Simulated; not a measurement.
## NiI2: the effect of functional

NiI2:

```
CELL_PARAMETERS angstrom
1.90627 1.10059 6.41106
-1.90627 1.10059 6.41106
0.00000 -2.20118 6.41106
ATOMIC_POSITIONS crystal
I 0.75000 0.75000 0.75000
I 0.25000 0.25000 0.25000
Ni 0.00000 0.00000 0.00000
```

The cell isn't the ideal one: volume scaled by 0.94.

Alike in all runs:

```yaml
Program: an electronic-structure code
Task: single point
Potentials_or_basis: all-electron LAPW, scalar-relativistic
Cutoff: 236 eV (chosen from the basis error)
Basis_error_allowed: 0.002 eV/atom
k_mesh: 8 × 8 × 8
Occupations: fermi-dirac, width 0.05 eV
Spin: collinear spin, ferromagnetic start
Starting_moments: "[0.0, 0.0, 1.0] μB"
```

| functional | gap on the mesh (eV) | pressure (GPa) | moment (μB) | largest force (eV/Å) |
| --- | --- | --- | --- | --- |
| LDA | none | -4.0 | 1.50 | 0.96 |
| PBEsol | none | -1.2 | 1.82 | 0.79 |
| r2SCAN | ? | ? | ? | ? |

Question: What does the run with functional r2SCAN give?

Answer: gap on the mesh 0.63 eV; pressure 3.4 GPa; moment 2.00 μB; largest force 0.50 eV/Å.

Caveats: semilocal functionals often make such compounds metallic where correlation or magnetic order opens a gap, which also shifts bond lengths (some runs); spin-orbit coupling is left out, which moves the levels of the heavy elements (some runs).

A k mesh can miss the band edges.

A gap of «none» marks a metal or a gap under the smearing width.

Wall times with 3 atoms in the input: LDA single point, 26 s; PBEsol single point, 26 s; r2SCAN single point, 33 s. They ran on 4 threads of AMD EPYC 7R43 (Zen 3). Launch command: `dft run input.yaml --threads 4 --pin off --max-ram 12288MiB --backend cpu --events-out ev --progress --plain --runs-dir out`. This isn't a like-for-like benchmark. The hosts were shared with other jobs. The program was a development build.
